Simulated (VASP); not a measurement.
Runs of VASP 6.6.1 on TmB2. It takes space group P6/mmm (No. 191, hexagonal). The conventional cell has a = 3.257 Å, b = 3.257 Å, c = 3.747 Å, α = 90.00°, β = 90.00°, γ = 120.00°. Tm (site symmetry 6/mmm) is surrounded by 12 B at 2.65 Å. Around B (site symmetry -6m2) lie 3 B at 1.88 Å. 

```tsv
level	moment (μB)
PBEsol	1.60
r2SCAN	1.84
LDA	1.53
revPBE	1.62
BLYP	(b)
PBE	1.62
PW91	1.55
AM05	(a)
```

Alike in all rows: task band structure; potentials or basis VASP PAW PBE potentials, release 64 (Tm, B); spin collinear, ferromagnetic start; cell as given; k mesh 7 × 7 × 5; cutoff (eV) 520; smearing fermi-dirac 0.05 eV.

Problem. Fill in the values left out.

Solution. (a) 1.57; (b) 1.56.

Caveats: the magnetic or orbital state may not be the lowest.

Cost: 8 timed runs behind this (inputs of 3 atoms) needed 6.2 to 18 min of wall time each (median 7.7 min), on one MPI rank of Intel Xeon Platinum 8259CL (Skylake/Cascade Lake). The hosts were shared, so the times are rough.
